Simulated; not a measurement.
**Ge with Si: from mixing energies to a miscibility estimate**

Level of theory: DFT PBEsol, scalar-relativistic, plane waves, PAW. Settings: 420 eV cutoff, 10×6×6 k-mesh, Gaussian smearing of 0.10 eV, no spin polarisation.

Reference structure (relaxed):

```
Ge
1.0
     1.99848    3.46148    0.00000
     0.00000    0.00000    6.59637
     5.99545   -3.46148    0.00000
Ge
8
Direct
  0.50000 0.06291 0.16667
  0.00000 0.06291 0.66667
  0.50000 0.56291 0.83333
  0.00000 0.56291 0.33333
  0.50000 0.43709 0.16667
  0.00000 0.43709 0.66667
  0.50000 0.93709 0.83333
  0.00000 0.93709 0.33333
```

Si takes some of the 8 Ge sites (atoms counted from 1 above); cell and atoms relax within the symmetry of each ordered start. Mixing energies are taken at zero smearing, per mixed site, over the two end members in this structure (P6_3/mmc (194); 22.82 and 20.03 Å³/atom), which needn't be the usual structure of either.

The lowest cell of each fraction:

```json
{"x(Si)": "0.125", "sites with Si": "7", "ΔH (meV/site)": "5.6"}
{"x(Si)": "0.250", "sites with Si": "3 6", "ΔH (meV/site)": "9.1"}
{"x(Si)": "0.500", "sites with Si": "1 4 5 7", "ΔH (meV/site)": "9.6"}
{"x(Si)": "0.750", "sites with Si": "1 3 4 5 7 8", "ΔH (meV/site)": "7.0"}
```

Read these as a regular solution, ΔH = Ω x(1 − x). What Ω does each fraction give, and does one Ω describe them?

```
x(Si) x(1 − x)  Ω (meV) ideal entropy (k_B/site)
0.125    0.1094       51                     0.377
0.250    0.1875       49                     0.562
0.500    0.2500       38                     0.693
0.750    0.1875       37                     0.562
```

A least-squares fit gives Ω = 42 meV. The values spread by 13 meV, so the parabola is a rough summary: ordered cells differ in their arrangement as well as their fraction, and the curve can be lopsided.

What does that say about mixing at finite temperature?

Ω > 0 means a miscibility gap at low temperature. With ideal entropy the free energy Ωx(1 − x) + k_BT[x ln x + (1 − x) ln(1 − x)] loses its double well at T_c = Ω/2k_B = 240 K. At 1000 K the spinodal, x(1 − x) = k_BT/2Ω, has no solution, so the solution is stable at all fractions. The end members differ by 4.2 % in mean lattice spacing, so strain energy is a likely large part of Ω. The estimate takes small ordered cells for a random alloy and leaves out vibrations, short-range order, melting and other structures, so it gives a scale, not a phase diagram.

Cost: 8 runs of about 20 core-minutes in all, on Intel Xeon 6975P-C (Granite Rapids) (shared hosts).